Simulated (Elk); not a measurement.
**Core levels of KBr**

```
K Br
1.0
     4.04350    0.00000    0.00000
     0.00000    4.04350    0.00000
     0.00000    0.00000    4.04350
K Br
1 1
Direct
  0.00000 0.00000 0.00000
  0.50000 0.50000 0.50000
```

Atoms are numbered in the order listed.

Structure from Materials Project entry mp-570891 (possibly hypothetical), not relaxed further.

These are results of DFT, PBE, all-electron APW+lo, Dirac cores, scalar-relativistic bands in Elk 11.2.3 with local patches, not measurements.

The runs use a Γ-centred 7×7×7 k mesh, Fermi–Dirac smearing of 0.0272 eV, R·Kmax = 8 on the mean sphere radius, lmax = 10, no spin polarisation; local orbitals for empty d or f shells were added to the species files; no run of a second program bears this one out, and levels, gaps and moments can depend on Elk's basis and start.

Levels are Kohn–Sham eigenvalues in eV below the valence-band top. Cores are solved by the Dirac equation on point nuclei, without Breit or QED terms; the bands are scalar-relativistic. These are initial-state values: measured binding energies are usually larger (except deep s levels of the heaviest atoms), while splittings and shifts carry over better.

Br2 (sphere radius 2.40 bohr, 33.52 e inside): 1s 13305.5, 2s 1724.22, 2p1/2 1551.85, 2p3/2 1504.34, 3s 229.87, 3p1/2 169.94, 3p3/2 163.10

**Question.** List the core levels of K1.

**Answer.** 1s 3515.1, 2s 346.61, 2p1/2 275.25, 2p3/2 272.36.

**Question.** What are the spin–orbit splittings of the core shells of Br2?

**Answer.** 2p 47.5 eV, 3p 6.8 eV.

Run time: the Elk run behind this (2 atoms in its input) took 45 s of wall time on one thread of Intel Xeon Platinum 8488C (Sapphire Rapids). The command was `OMP_NUM_THREADS=1 elk`. The host was shared, so the time is rough.
